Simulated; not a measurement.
The system is Cs2InAgCl6.

```
CELL_PARAMETERS angstrom
0.00000 5.23450 5.23450
5.23450 0.00000 5.23450
5.23450 5.23450 0.00000
ATOMIC_POSITIONS crystal
Cs 0.75000 0.75000 0.75000
Cs 0.25000 0.25000 0.25000
In 0.00000 0.00000 0.00000
Ag 0.50000 0.50000 0.50000
Cl 0.76021 0.76021 0.23979
Cl 0.23979 0.23979 0.76021
Cl 0.76021 0.23979 0.76021
Cl 0.23979 0.76021 0.76021
Cl 0.23979 0.76021 0.23979
Cl 0.76021 0.23979 0.23979
```

Base run:

```yaml
Program: an electronic-structure code
Functional: PBEsol
Potentials_or_basis: built-in PAW
Cutoff: 420 eV
Density_cutoff: 1680 eV
k_mesh: 4 × 4 × 4
Occupations: fermi-dirac, width 0.05 eV
Spin: no spin polarisation
Hubbard_terms: Ag d U = 6 eV
```

Its results: band gap on the k mesh 1.73 eV, direct; pressure -0.1 GPa; largest force 0.172 eV/Å.

Question: The run is repeated on the same cell with these changes: hubbard terms from Ag d U = 6 eV to Ag d U = 2 eV. What comes out?

Answer: Band gap on the k mesh 1.35 eV, direct; pressure -0.2 GPa; largest force 0.261 eV/Å.

Caveats: spin-orbit coupling is left out, which moves the levels of the heavy elements; the PAW data sets come from PBE, with cores solved anew for the run's functional, which leaves a small shift of forces and pressure.

A k mesh can miss the band edges.

Not every run made on this cell is shown here.

Timing: of two timed runs behind this (PBEsol+U single point; inputs of 10 atoms), the shorter took 4.5 s of wall time and the longer 5 s, on 4 threads of Arm Neoverse V1. Launch command: `dft run input.yaml --threads 4 --pin off --max-ram 11264MiB --backend cpu --events-out ev --progress --plain --runs-dir out`. The hosts were shared, and the program was a development build.
